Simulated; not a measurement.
A run of the program:

input.yaml

```yaml
crystal:
  lattice:
    - [2.4885700697, 1.4367765996, 7.997061]
    - [-2.4885700697, 1.4367765996, 7.997061]
    - [0.0, -2.8735531992, 7.997061]
  atoms:
    - { symbol: Ni, position: [0.5, 0.5, 0.5], spin: 1.0 }
    - { symbol: Ni, position: [0.33253333, 0.33253333, 0.33253333], spin: 1.0 }
    - { symbol: Ni, position: [0.66746667, 0.66746667, 0.66746667], spin: 1.0 }
    - { symbol: Ni, position: [0.5801995, 0.082655, 0.5801995], spin: 1.0 }
    - { symbol: Ni, position: [0.5801995, 0.5801995, 0.082655], spin: 1.0 }
    - { symbol: Ni, position: [0.082655, 0.5801995, 0.5801995], spin: 1.0 }
    - { symbol: Ni, position: [0.4198005, 0.917345, 0.4198005], spin: 1.0 }
    - { symbol: Ni, position: [0.4198005, 0.4198005, 0.917345], spin: 1.0 }
    - { symbol: Ni, position: [0.917345, 0.4198005, 0.4198005], spin: 1.0 }
    - { symbol: Ca, position: [0.0, 0.0, 0.0] }
    - { symbol: Ca, position: [0.14030533, 0.14030533, 0.14030533] }
    - { symbol: Ca, position: [0.85969467, 0.85969467, 0.85969467] }
hamiltonian:
  xc: pbesol
  pseudopotentials: { kind: paw }
  dispersion: d4
magnetization:
  spin_polarized: true
kpoints:
  mp_grid: { grid: [6, 6, 6] }
scf:
  occupations: { method: fermi_dirac, width: 0.05 }
output:
  forces: true
  stress: true
relax:
  f_tol: 0.01
  max_steps: 40
  cell: { stress_tol: 0.05 }
```

Potentials or basis: built-in PAW.

Run with:

```bash
$ dft run input.yaml --threads 4 --pin off --max-ram 11264MiB --backend cpu --events-out ev --progress --plain --runs-dir out
```

Hardware: 4 threads of Intel(R) Xeon(R) Processor @ 2.50GHz (Skylake/Cascade Lake), on a shared host.

How long does it take, and how much memory?

Run time: 4.8 min on 4 threads of Intel(R) Xeon(R) Processor @ 2.50GHz (Skylake/Cascade Lake), on a shared host, peak memory 1.5 GiB. Counts: scf iterations 72, plane waves 3225, k points 32, bands 121, ion steps 6.
